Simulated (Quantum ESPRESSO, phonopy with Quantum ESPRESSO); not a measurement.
# Grüneisen parameters and expansion of ZnSe (F-43m)

Which modes of ZnSe drive its thermal expansion?

Program: Quantum ESPRESSO 7.5. Level of theory: DFT PBE, scalar-relativistic, plane waves, GBRV ultrasoft pseudopotentials. Results are calculated unless marked as measured.

**Measured values to reproduce.**

“Phonon-based partition of (ZnSe-like) semiconductor mixed crystals on approach to their pressure-induced structural transition” (2020, arxiv:2008.07187) quotes from earlier work for ZnSe, zincblende (pure ZnSe, earlier work): Raman mode (TO) about 207 cm⁻¹ [Literature Raman frequency quoted as a normalising parameter in the cross-section model].

Most raw output is cut from this account.

## Step 1: The starting structure

It takes space group F-43m (No. 216, cubic). Conventional cell: a = 5.668 Å, b = 5.668 Å, c = 5.668 Å, α = 90.00°, β = 90.00°, γ = 90.00°. Nearest to Zn lie 4 Se at 2.45 Å. Nearest to Se lie 4 Zn at 2.45 Å. Farther neighbours and most contacts between anions are not listed.

## Step 2: A first coarse run

Before spending time, one coarse run tells the gap and the pressure of the starting cell.

The input, probe.in:

```
&control
   calculation = 'scf'
   prefix = 'x'
   outdir = './tmp'
   pseudo_dir = './pseudo'
   tprnfor = .true.
   tstress = .true.
   verbosity = 'high'
/
&system
   ibrav = 0
   nat = 2
   ntyp = 2
   ecutwfc = 45.0
   ecutrho = 270.0
   occupations = 'smearing'
   smearing = 'gaussian'
   degauss = 0.01
/
&electrons
   conv_thr = 1.0d-07
   mixing_beta = 0.7
   electron_maxstep = 100
/
ATOMIC_SPECIES
 Zn     65.3800  Zn.upf
 Se     78.9710  Se.upf
CELL_PARAMETERS angstrom
     0.000000000    2.833800000    2.833800000
     2.833800000    0.000000000    2.833800000
     2.833800000    2.833800000    0.000000000
ATOMIC_POSITIONS crystal
 Zn     0.000000000   0.000000000   0.000000000
 Se     0.250000000   0.250000000   0.250000000
K_POINTS automatic
 6 6 6 0 0 0
```

Run with:

```console
$ OMP_NUM_THREADS=1 mpirun -n 8 pw.x -nk 8 -in probe.in > probe.out
```

Run time: 4 s. Hardware: 8 MPI ranks of Arm Neoverse N1, shared host; 31 s of CPU time.

This step gave:

- volume per atom: 22.76 Å³
- pressure: 1.89 GPa
- gap on the k-mesh: 1.280 eV

The start is under 1.9 GPa at this level and looks like an insulator or semiconductor on this mesh.

## Step 3: Finding the static equilibrium

Phonons are second derivatives about a minimum, so cell and atoms are relaxed first, inside the symmetry of the start.

The input, relax.in:

```
&control
   calculation = 'vc-relax'
   prefix = 'x'
   outdir = './tmp'
   pseudo_dir = './pseudo'
   tprnfor = .true.
   tstress = .true.
   forc_conv_thr = 2.0d-05
   etot_conv_thr = 1.0d-07
   nstep = 40
/
&system
   ibrav = 0
   nat = 2
   ntyp = 2
   ecutwfc = 45.0
   ecutrho = 270.0
   occupations = 'fixed'
   nbnd = 15
/
&electrons
   conv_thr = 1.0d-11
   mixing_beta = 0.7
   electron_maxstep = 100
/
&ions
/
&cell
   press_conv_thr = 0.1
/
ATOMIC_SPECIES
 Zn     65.3800  Zn.upf
 Se     78.9710  Se.upf
CELL_PARAMETERS angstrom
     0.000000000    2.833800000    2.833800000
     2.833800000    0.000000000    2.833800000
     2.833800000    2.833800000    0.000000000
ATOMIC_POSITIONS crystal
 Zn     0.000000000   0.000000000   0.000000000
 Se     0.250000000   0.250000000   0.250000000
K_POINTS automatic
 8 8 8 0 0 0
```

Run with:

```console
$ OMP_NUM_THREADS=1 mpirun -n 8 pw.x -nk 8 -in relax.in > relax.out
```

Wall time 32 s (8 MPI ranks); 4.3 min of CPU time.

Relaxation path:

```
step  energy less that of the first step (eV)  largest force (eV/Å)  volume (Å³)
   1                                   0.0000                0.0000        45.51
   2                                  -0.0046                0.0000        45.97
   3                                  -0.0077                0.0000        46.47
   4                                  -0.0088                0.0000        46.99
   5                                  -0.0088                0.0000        47.01
   6                                  -0.0088                0.0000        47.01
   7                                  -0.0112                0.0000        47.01
```

```
conventional cell, symmetrised  before  after  change
                         a (Å)   5.668  5.729  +1.1 %
                         b (Å)   5.668  5.729  +1.1 %
                         c (Å)   5.668  5.729  +1.1 %
              volume (Å³/atom)   22.76  23.51  +3.3 %
```

The relaxed structure:

```
CELL_PARAMETERS angstrom
0.00000 2.86454 2.86454
2.86454 0.00000 2.86454
2.86454 2.86454 0.00000
ATOMIC_POSITIONS crystal
Zn 0.00000 0.00000 0.00000
Se 0.25000 0.25000 0.25000
```

This step gave:

* volume per atom: 23.51 Å³
* pressure: -0.04800 GPa
* gap on the k-mesh: 1.155 eV

After the last step pw.x solved the final cell once more on a basis chosen for it, which moves the energy without moving the atoms.

## Step 4: Ground state at this cell

A tight ground state at this cell gives the energy of this member; its pressure is the stress at this cutoff, which can carry an offset from the finite basis.

The input, scf.in:

```
&control
   calculation = 'scf'
   prefix = 'x'
   outdir = './tmp'
   pseudo_dir = './pseudo'
   tprnfor = .true.
   tstress = .true.
/
&system
   ibrav = 0
   nat = 2
   ntyp = 2
   ecutwfc = 45.0
   ecutrho = 270.0
   occupations = 'fixed'
   nbnd = 15
/
&electrons
   conv_thr = 1.0d-12
   mixing_beta = 0.7
   electron_maxstep = 100
/
ATOMIC_SPECIES
 Zn     65.3800  Zn.upf
 Se     78.9710  Se.upf
CELL_PARAMETERS angstrom
     0.000000000    2.864537993    2.864537993
     2.864537993    0.000000000    2.864537993
     2.864537993    2.864537993    0.000000000
ATOMIC_POSITIONS crystal
 Zn     0.000000000   0.000000000   0.000000000
 Se     0.250000000   0.250000000   0.250000000
K_POINTS automatic
 8 8 8 0 0 0
```

Run with:

```console
$ OMP_NUM_THREADS=1 mpirun -n 8 pw.x -nk 8 -in scf.in > scf.out
```

It took 8 s on 8 MPI ranks.

Numbers from this step:

```yaml
pressure: -0.05000 GPa
```

On a basis chosen for the relaxed cell the pressure is -0.050 GPa, small enough for phonons.

## Step 5: Zone-centre response

In a polar crystal the Born charges and ε∞ give the long-range dipole term that a finite supercell misses. They are those of this k-mesh and were not tested on a denser one; where the gap is small they converge slowly, and the LO modes with them.

The input, ph.in:

```
phonons
&inputph
   prefix = 'x'
   outdir = './tmp'
   fildyn = 'x.dyn'
   tr2_ph = 1.0d-18
   epsil = .true.
/
0.000000000 0.000000000 0.000000000
```

scf.in is that of step 4.

Run with:

```console
$ OMP_NUM_THREADS=1 mpirun -n 8 ph.x -nk 8 -in ph.in > ph.out
```

Elapsed: 3.3 min, on 8 MPI ranks; 26 min of CPU time.

This step gave:

| Property | Result |
| --- | --- |
| Γ frequencies | -2.01, -2.01, -2.01, 195.8, 195.8, 195.8 cm⁻¹ (negative: imaginary) |
| Γ symmetry | T_2 G_15 P_4 I+R, T_2 G_15 P_4 I+R, T_2 G_15 P_4 I+R, T_2 G_15 P_4 I+R, T_2 G_15 P_4 I+R, T_2 G_15 P_4 I+R |

ε∞:

```
8.23 0.00 0.00
0.00 8.23 0.00
0.00 0.00 8.23
```

Born charge (rows field, columns displacement), before the sum rule (e), principal values of the symmetric part by kind of site:

```
atom  atoms with these values    low  middle   high   mean
 Zn1                        1   2.11    2.11   2.11   2.11
 Se2                        1  -2.16   -2.16  -2.16  -2.16
```

In full for Se2:

```
-2.16  0.00  0.00
 0.00 -2.16  0.00
 0.00  0.00 -2.16
```

The Born charges sum to zero within 0.046 e; the rest is removed before use. Acoustic frequencies in this log differ from zero by the error of the sum rule, which ph.x does not impose.

## Step 6: A displaced supercell

One atom (for the harmonic constants) or a pair of atoms (for the cubic ones) is moved by a few hundredths of an ångström; the forces on all atoms give a column of force constants. The threshold is tight because the forces are small.

System of this step: ZnSe. Symmetry: Cm, No. 8, monoclinic system. Conventional cell: a = 14.033 Å, b = 8.102 Å, c = 8.102 Å, α = 90.00°, β = 125.26°, γ = 90.00°. Nearest to Zn lie 4 Se at 2.48 to 2.50 Å. Nearest to Zn lie 4 Se at 2.46 to 2.48 Å. Nearest to Zn lie 4 Se at 2.48 Å. Zn has 4 Se at 2.48 Å nearest. Farther neighbours and most contacts between anions are not listed.

The input, disp-00002.in:

```
&control
   calculation = 'scf'
   prefix = 'x'
   outdir = './tmp'
   pseudo_dir = './pseudo'
   tprnfor = .true.
   disk_io = 'none'
/
&system
   ibrav = 0
   nat = 16
   ntyp = 2
   ecutwfc = 45.0
   ecutrho = 270.0
   occupations = 'fixed'
   nbnd = 106
/
&electrons
   conv_thr = 1.0d-11
   mixing_beta = 0.7
   electron_maxstep = 100
/
ATOMIC_SPECIES
 Zn     65.3800  Zn.upf
 Se     78.9710  Se.upf
CELL_PARAMETERS angstrom
     0.000000000    5.729075986    5.729075986
     5.729075986    0.000000000    5.729075986
     5.729075986    5.729075986    0.000000000
ATOMIC_POSITIONS crystal
 Zn     0.000000000   0.000000000   0.000000000
 Zn     0.500000000   0.000000000   0.000000000
 Zn     0.000000000   0.500000000   0.000000000
 Zn     0.500000000   0.500000000   0.000000000
 Zn     0.000000000   0.000000000   0.500000000
 Zn     0.500000000   0.000000000   0.500000000
 Zn     0.000000000   0.500000000   0.500000000
 Zn     0.500000000   0.500000000   0.500000000
 Se     0.127468485   0.125000000   0.125000000
 Se     0.625000000   0.125000000   0.125000000
 Se     0.125000000   0.625000000   0.125000000
 Se     0.625000000   0.625000000   0.125000000
 Se     0.125000000   0.125000000   0.625000000
 Se     0.625000000   0.125000000   0.625000000
 Se     0.125000000   0.625000000   0.625000000
 Se     0.625000000   0.625000000   0.625000000
K_POINTS automatic
 3 3 3 0 0 0
```

Run with:

```console
$ OMP_NUM_THREADS=1 mpirun -n 4 pw.x -nk 4 -in disp-00002.in > disp-00002.out
```

Elapsed: 7.9 min, on 4 MPI ranks; 32 min of CPU time.

This step gave:

```
gap on the k-mesh : 1.150 eV
```

Force by atom:

```
atom  x (eV/Å)  y (eV/Å)  z (eV/Å)   size
 Zn1     0.029     0.032     0.032  0.054
 Zn2    -0.033     0.035     0.035  0.059
 Zn3     0.000     0.003     0.002  0.004
 Zn4     0.000     0.000    -0.001  0.001
 Zn5     0.000     0.002     0.003  0.004
 Zn6     0.000    -0.001     0.000  0.001
 Zn7    -0.001     0.000     0.000  0.001
 Zn8     0.001     0.000     0.000  0.001
 Se9     0.004    -0.108    -0.108  0.152
Se10     0.000     0.018     0.018  0.026
Se11     0.010     0.001     0.009  0.013
Se12    -0.010     0.009     0.001  0.013
Se13     0.010     0.009     0.001  0.013
Se14    -0.010     0.001     0.009  0.013
Se15     0.000    -0.001    -0.001  0.002
Se16     0.000     0.000     0.000  0.000
```

At this level the gap is 1.15 eV on the k-mesh of the self-consistent run, which can miss the band edges.

## Step 7: Forces on a displaced cell

disp-00001.in, as its differences from disp-00002.in of step 6:

```diff
@@ -30,3 +30,3 @@
 ATOMIC_POSITIONS crystal
- Zn     0.000000000   0.000000000   0.000000000
+ Zn     0.002468485   0.000000000   0.000000000
  Zn     0.500000000   0.000000000   0.000000000
@@ -38,3 +38,3 @@
  Zn     0.500000000   0.500000000   0.500000000
- Se     0.127468485   0.125000000   0.125000000
+ Se     0.125000000   0.125000000   0.125000000
  Se     0.625000000   0.125000000   0.125000000
```

Run with:

```console
$ OMP_NUM_THREADS=1 mpirun -n 4 pw.x -nk 4 -in disp-00001.in > disp-00001.out
```

Wall time 8 min (4 MPI ranks); 32 min of CPU time.

## Step 8: Phonons, V/V0 1

This step: DFT PBE, scalar-relativistic, plane waves, GBRV ultrasoft pseudopotentials (phonopy with Quantum ESPRESSO 4.10.0 / 7.5).

Elapsed: 8 min, on 8 threads; 64 min of CPU time.

This step gave:

* point group: -43m
* highest frequency: 233.7 cm⁻¹
* Debye temperature from the second moment: 296 K
* lowest frequency on the path: 0 cm⁻¹
* zero-point energy: 0.05448 eV/cell
* Γ frequencies: 0, 0, 0, 195.9, 195.9, 195.9 cm⁻¹ (negative: imaginary)

Phonopy, LO-TO term from ph.x's tensors. The phonon branches at the labelled points (cm⁻¹):

```
    point  branch 1  branch 2  branch 3  branch 4  branch 5  branch 6
        Γ         0         0         0       196       196       234
  halfway        50        50       112       196       196       224
        X        68        68       184       192       199       199
  halfway        67        80       180       186       199       205
        U        65       102       165       181       198       210
jump to K        65       102       165       181       198       210
  halfway        43        74       111       196       201       216
        Γ         0         0         0       196       196       234
  halfway        38        38       108       196       196       223
        L        53        53       166       197       197       202
  halfway        62        93       156       188       198       209
        W        80       102       165       173       204       209
  halfway        74        84       178       178       202       206
        X        68        68       184       192       199       199
```

Harmonic. Thermo, by row:

```
T (K)  F_vib (meV/atom)  S (J/mol-atom/K)  C_V (J/mol-atom/K)
    0             27.24                 0                   0
   50             26.34             5.168               8.681
  100             21.34              14.1               17.11
  150             11.95             21.84                20.8
  200             -1.04             28.08               22.45
  250            -16.96             33.19                23.3
  300             -35.3             37.49               23.78
  350            -55.71             41.18               24.08
  400             -77.9             44.41               24.27
  450            -101.7             47.27               24.41
  500            -126.8             49.85               24.51
  550            -153.3             52.19               24.58
  600            -180.9             54.33               24.64
  650            -209.6             56.31               24.68
  700            -239.2             58.14               24.72
  750            -269.8             59.84               24.75
  800            -301.2             61.44               24.77
  850            -333.5             62.94               24.79
  900            -366.5             64.36               24.81
  950            -400.2              65.7               24.82
 1000            -434.5             66.97               24.83
```

The modes has structure finer than the step of the table below, so its rows give means over 10 cm⁻¹, whole bins alone (the curve runs from -10 to 250 cm⁻¹). Peaks (cm⁻¹: height): Se 63.6: 0.0237, 197.8: 0.121; Zn 65.3: 0.0315, 155.3: 0.0207, 197.8: 0.102, 207.6: 0.0486.

Phonopy on the run's constants, 17x17x17 mesh, Gaussian sigma 2.0 cm⁻¹. Modes against wavenumber; means over each step; values in 1/cm⁻¹/cell:

```
wavenumber (cm⁻¹)       Se       Zn
                0   3.3e-5   2.8e-5
               10   3.5e-4   2.9e-4
               20  0.00126  0.00109
               30  0.00306  0.00277
               40  0.00634  0.00615
               50   0.0146   0.0157
               60   0.0222   0.0275
               70   0.0166   0.0230
               80  0.00950   0.0122
               90  0.00905   0.0111
              100   0.0102   0.0120
              110  0.00463  0.00498
              120  0.00322  0.00305
              130  0.00442  0.00444
              140  0.00637  0.00708
              150   0.0103   0.0139
              160  0.00945   0.0144
              170  0.00362  0.00365
              180   0.0105  0.00519
              190   0.0258   0.0204
              200   0.0818   0.0667
              210   0.0364   0.0327
              220  0.00687  0.00762
              230  0.00323  0.00379
              240   7.1e-5   8.4e-5
```

No LO-TO term. Modes at Γ, with each element's share of the kinetic energy:

```
mode  frequency (cm⁻¹)  symmetry  Zn %  Se %
   1               0.0        T2    45    55
   2               0.0        T2    45    55
   3               0.0        T2    45    55
   4             195.9        T2    55    45
   5             195.9        T2    55    45
   6             195.9        T2    55    45
```

Displacements in mode 5 (195.9 cm⁻¹), the largest set to 1:
```
Zn1  1.00  0.00  0.00
Se2 -0.83  0.00  0.00
```

No mode is imaginary beyond numerical noise along the path.

The time given is that of the 2 pw.x runs on displaced cells behind this step.

## Step 9: Self-consistent run, V/V0 1.015

This step: DFT PBE, scalar-relativistic, plane waves, GBRV ultrasoft pseudopotentials (Quantum ESPRESSO 7.5).

System of this step: ZnSe. The structure is cubic, space group F-43m (No. 216). The conventional cell has a = 5.758 Å, b = 5.758 Å, c = 5.758 Å, α = 90.00°, β = 90.00°, γ = 90.00°. Zn has 4 Se at 2.49 Å nearest. Se has 4 Zn at 2.49 Å nearest. Farther neighbours and most contacts between anions are not listed.

scf.in, as its differences from that of step 5:

```diff
@@ -26,5 +26,5 @@
 CELL_PARAMETERS angstrom
-     0.000000000    2.864537993    2.864537993
-     2.864537993    0.000000000    2.864537993
-     2.864537993    2.864537993    0.000000000
+     0.000000000    2.878789660    2.878789660
+     2.878789660    0.000000000    2.878789660
+     2.878789660    2.878789660    0.000000000
 ATOMIC_POSITIONS crystal
```

Run with:

```console
$ OMP_NUM_THREADS=1 mpirun -n 8 pw.x -nk 8 -in scf.in > scf.out
```

Elapsed: 8.5 s, on 8 MPI ranks; 67 s of CPU time.

At this level the gap is 1.10 eV on the k-mesh of the self-consistent run, which can miss the band edges.

## Step 10: Born charges and dielectric tensor

ph.in is that of step 5.

scf.in is that of step 9.

Run with:

```console
$ OMP_NUM_THREADS=1 mpirun -n 8 ph.x -nk 8 -in ph.in > ph.out
```

Run time: 3.3 min. Hardware: 8 MPI ranks.

The Born charges sum to zero within 0.048 e; the rest is removed before use. Acoustic frequencies in this log differ from zero by the error of the sum rule, which ph.x does not impose.

## Step 11: A displaced supercell

System of this step: ZnSe. Symmetry: Cm, No. 8, monoclinic system. The conventional cell has a = 14.103 Å, b = 8.142 Å, c = 8.142 Å, α = 90.00°, β = 125.26°, γ = 90.00°. Zn has 4 Se at 2.48 to 2.51 Å nearest. Nearest to Zn lie 4 Se at 2.49 Å. Zn has 4 Se at 2.49 Å nearest. Zn has 4 Se at 2.49 Å nearest. Farther neighbours and most contacts between anions are not listed.

disp-00001.in, as its differences from that of step 7:

```diff
@@ -26,7 +26,7 @@
 CELL_PARAMETERS angstrom
-     0.000000000    5.729075986    5.729075986
-     5.729075986    0.000000000    5.729075986
-     5.729075986    5.729075986    0.000000000
+     0.000000000    5.757579321    5.757579321
+     5.757579321    0.000000000    5.757579321
+     5.757579321    5.757579321    0.000000000
 ATOMIC_POSITIONS crystal
- Zn     0.002468485   0.000000000   0.000000000
+ Zn     0.002456264   0.000000000   0.000000000
  Zn     0.500000000   0.000000000   0.000000000
```

Run with:

```console
$ OMP_NUM_THREADS=1 mpirun -n 4 pw.x -nk 4 -in disp-00001.in > disp-00001.out
```

Wall time 6.9 min (4 MPI ranks); 28 min of CPU time.

## Step 12: Phonons, V/V0 1.015

This step: DFT PBE, scalar-relativistic, plane waves, GBRV ultrasoft pseudopotentials (phonopy with Quantum ESPRESSO 4.10.0 / 7.5).

Wall time 7.7 min (8 threads); 59 min of CPU time.

Phonopy, LO-TO term from ph.x's tensors. The phonon branches at the labelled points (cm⁻¹):

```
    point  branch 1  branch 2  branch 3  branch 4  branch 5  branch 6
        Γ         0         0         0       191       191       229
  halfway        51        51       110       191       191       220
        X        69        69       181       189       193       193
  halfway        68        81       176       182       193       200
        U        66       103       162       177       192       205
jump to K        66       103       162       177       192       205
  halfway        44        74       109       191       196       212
        Γ         0         0         0       191       191       229
  halfway        39        39       107       191       191       218
        L        54        54       164       191       191       197
  halfway        63        93       154       184       192       203
        W        80       103       161       170       198       203
  halfway        74        85       174       175       196       200
        X        69        69       181       189       193       193
```

No mode is imaginary beyond numerical noise along the path. The highest zone-centre mode (no LO–TO term) moved by -2.6 % for a volume change of +1.5 %.

The time given is that of the 2 pw.x runs on displaced cells behind this step.

## Step 13: Ground state at this cell, V/V0 0.985

This step: DFT PBE, scalar-relativistic, plane waves, GBRV ultrasoft pseudopotentials (Quantum ESPRESSO 7.5).

System of this step: ZnSe. Symmetry: F-43m, No. 216, cubic system. Conventional cell: a = 5.700 Å, b = 5.700 Å, c = 5.700 Å, α = 90.00°, β = 90.00°, γ = 90.00°. Nearest to Zn lie 4 Se at 2.47 Å. Se has 4 Zn at 2.47 Å nearest. Farther neighbours and most contacts between anions are not listed.

scf.in, as its differences from that of step 10:

```diff
@@ -26,5 +26,5 @@
 CELL_PARAMETERS angstrom
-     0.000000000    2.878789660    2.878789660
-     2.878789660    0.000000000    2.878789660
-     2.878789660    2.878789660    0.000000000
+     0.000000000    2.850143087    2.850143087
+     2.850143087    0.000000000    2.850143087
+     2.850143087    2.850143087    0.000000000
 ATOMIC_POSITIONS crystal
```

Run with:

```console
$ OMP_NUM_THREADS=1 mpirun -n 8 pw.x -nk 8 -in scf.in > scf.out
```

It took 8.5 s on 8 MPI ranks; 67 s of CPU time.

The run ends at a pressure of 0.85 GPa.

(Continued in part 2 of 3.)

[Logs are printed without paths, hosts, clocks, repeated set-up lines and the standing remarks that a program may print on its own settings, such as how far it seeks lower states.]

[Hosts, paths, dates, database ids (printed as entryN), source tags and the programs' standing remarks are cut or masked in the printed files.]

[A step with changed settings may run another functional than the one named; its input shows which.]

[Of the runs on displaced cells, only some may be shown.]
